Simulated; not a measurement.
**NiH: checking dH/dP = V**

Level of theory: DFT PBE, scalar-relativistic, plane waves, PAW. Settings: 420 eV cutoff, 20×20×20 k-mesh, Gaussian smearing of 0.10 eV, no spin polarisation.

The relaxed crystal:

```yaml
crystal:
  lattice:
    - [0.00000, 1.86099, 1.86099]
    - [1.86099, 0.00000, 1.86099]
    - [1.86099, 1.86099, 0.00000]
  atoms:
    - { symbol: Ni, position: [0.00000, 0.00000, 0.00000] }
    - { symbol: H, position: [0.50000, 0.50000, 0.50000] }
```

Cell and atoms were relaxed at each target pressure within the start's symmetry (Fm-3m), at zero temperature; other phases can be more stable under pressure. H = E + PV with P the target; E is the free energy at the smearing used, whose derivative the pressure is, per atom and counted from zero pressure. Spin polarisation was left out, and a magnetic state may lie lower.

| P (GPa) | V (Å³/atom) | E − E0 (meV) | H − H0 (meV) |
| --- | --- | --- | --- |
| 0 | 6.445 | 0.0 | 0.0 |
| 1 | 6.414 | 0.1 | 40.1 |
| 4 | 6.322 | 1.5 | 159.4 |
| 12 | 6.110 | 12.0 | 469.6 |
| 25 | 5.830 | 43.9 | 953.5 |
| 50 | 5.431 | 135.4 | 1830.2 |
| 90 | 4.993 | 323.2 | 3127.7 |

Thermodynamics gives dH/dP = V along a relaxed path. Integrate V over P by the trapezoid rule and compare with the computed enthalpies.

With 1 eV/Å³ = 160.22 GPa, each step adds the mean volume times ΔP / 160.22:
```csv
P (GPa),∫V dP (meV),H − H0 (meV),difference (meV)
1,40.1,40.1,0.0
4,159.4,159.4,0.0
12,469.7,469.6,0.1
25,954.1,953.5,0.6
50,1832.6,1830.2,2.4
90,3133.8,3127.7,6.1
```

V(P) curves upward, so the trapezoid rule runs high; integrating a smooth curve through the same points puts that excess at about 6.1 meV at 90 GPa, against the 6.1 meV found.

At 90 GPa, how much of the enthalpy change is stored energy and how much is the PV term?

E rises by 323 meV/atom and PV is 90 × 4.993 / 160.22 = 2805 meV/atom, so PV makes 90 % of ΔH. So between rival structures at high pressure a small difference in volume can outweigh the difference in energy: 1 % of this volume is worth 28.0 meV/atom at this pressure.

What bulk modulus do the lowest pressures give?

From the pressures that the runs reached, -0.99 GPa (6.480 Å³) and 1.00 GPa (6.414 Å³), B = −ΔP/Δln V = 1.99 / 0.0101 = 198 GPa, a mean over that range.

Timing: 8 of the runs behind this (inputs of 2 atoms) needed 7.1 to 15 s of wall time each (median 14 s), on one thread of Arm Neoverse V1 (where recorded). For example: PBE cell relaxation, 7.1 s. Launch command of the longest: `dft run input.yaml --threads 1 --pin off --max-ram 1331MiB --backend cpu --events-out ev --progress --plain --runs-dir out`. Some hosts were shared, so the times are rough. The program was a development build.
